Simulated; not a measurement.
Level of theory: DFT, PBE with spin–orbit coupling, two-component spinors; plane waves to 420 eV with PAW datasets, Γ-centred 8×8×8 mesh, 0.05 eV Gaussian smearing. The datasets are the program's generated set soft_2.

A compound XFe2As2 has these computed properties.

```
Space group                                           : I4/mmm (No. 139)
Conventional cell                                     : a = 3.959 Å, b = 3.959 Å, c = 11.645 Å, α = 90.00°, β = 90.00°, γ = 90.00°
Volume                                                : 18.26 Å³/atom
Band gap                                              : zero (metallic)
Density of states at the Fermi level                  : 0.58 states/(eV·atom)
Magnetic state                                        : non-magnetic (the starting moments died out)
Site spin moments                                     : none
Formation energy from the elements (0 K, uncorrected) : -0.53 eV/atom
```

Spin axis [001].

Sites: X on 2a, Fe on 4d, As on 4e.

**Question.** Which element is X?
A. Rb
B. Sr
C. Y
D. Zr

**Answer.** B. X is Sr, so the compound is SrFe2As2.

The chain of runs began from a cell as deposited in COD, expanded in volume. The relaxation changed the space group from Fmmm to I4/mmm (read at 0.02 Å), so the results may not describe the measured structure. The database's entry of this formula in the relaxed cell's space group, I4/mmm, not the entry of the start, has axes of 3.924 × 3.924 × 12.364 Å and 19.04 Å³/atom (2008), the relaxed one 3.959 × 3.959 × 11.645 Å and 18.26.

The starting moments died out; a magnetic state reached from other starts isn't excluded.

Time and hardware: a run of the calculation behind this (5 atoms in its input, 3 SCF iterations) took 5.6 min (wall time) on 4 threads of Arm Neoverse V2, with a peak memory of 2.4 GiB. The command was `dft run input.yaml --threads 4 --pin off --max-ram 7168MiB --backend cpu --events-out ev --progress --plain --runs-dir out`. The host was shared, and the program was a development build.
